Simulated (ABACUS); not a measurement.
The system is TiNi.

```xyz
2
Lattice="2.9881 0.0000 0.0000 0.0000 2.9881 0.0000 0.0000 0.0000 2.9881" Properties=species:S:1:pos:R:3 pbc="T T T"
Ni    0.0000    0.0000    0.0000
Ti    1.4940    1.4940    1.4940
```

The cell comes from a database or a generator and needn't be the stable form of this composition.

```yaml
Program: ABACUS 3.10.1
Task: single point
Functional: PBE
Potentials_or_basis: PseudoDojo NC SR 0.4.1 PBE standard
Cutoff: 1333 eV
Density_cutoff: 5333 eV
Basis: plane waves
k_mesh: 9 × 9 × 9
Occupations: fermi-dirac, width 0.05 eV
Spin: collinear spin, ferromagnetic start
Starting_moments: "[1.0, 1.0] μB"
```

On this cell: pressure 3.9 GPa; largest force zero by symmetry; net moment 0.00 μB per cell; band gap on the k mesh none (metal or under the smearing width).

The same run follows on a disturbed copy (atoms moved at random, drawn with an rms of 0.05 Å):

```
CELL_PARAMETERS angstrom
2.98807 0.00000 0.00000
0.00000 2.98807 0.00000
0.00000 0.00000 2.98807
ATOMIC_POSITIONS crystal
Ni 0.98114 0.00126 0.98664
Ti 0.50187 0.49515 0.50955
```

Q: What changes?

A: The energy (extrapolated to zero smearing) moves by +9.9 meV/atom; pressure 4.4 GPa; largest force 0.414 eV/Å; net moment 0.00 μB per cell; band gap on the k mesh none (metal or under the smearing width).

Forces in eV/Å, atoms in the order of the input:
```
Ni   0.273 -0.081  0.301
Ti  -0.273  0.081 -0.301
```

Stress tensor (GPa, compression positive):
```
 4.31 -0.03  0.12
-0.03  4.47 -0.04
 0.12 -0.04  4.27
```

Of two timed runs behind this (PBE single point; inputs of 2 atoms), the shorter needed 15 s of wall time and the longer 3.3 min, on 4 MPI ranks of Intel Xeon 6975P-C (Granite Rapids). Launch command: `OMP_NUM_THREADS=1 mpirun -np 4 abacus > log`. The hosts were shared with other jobs, which can slow a run.
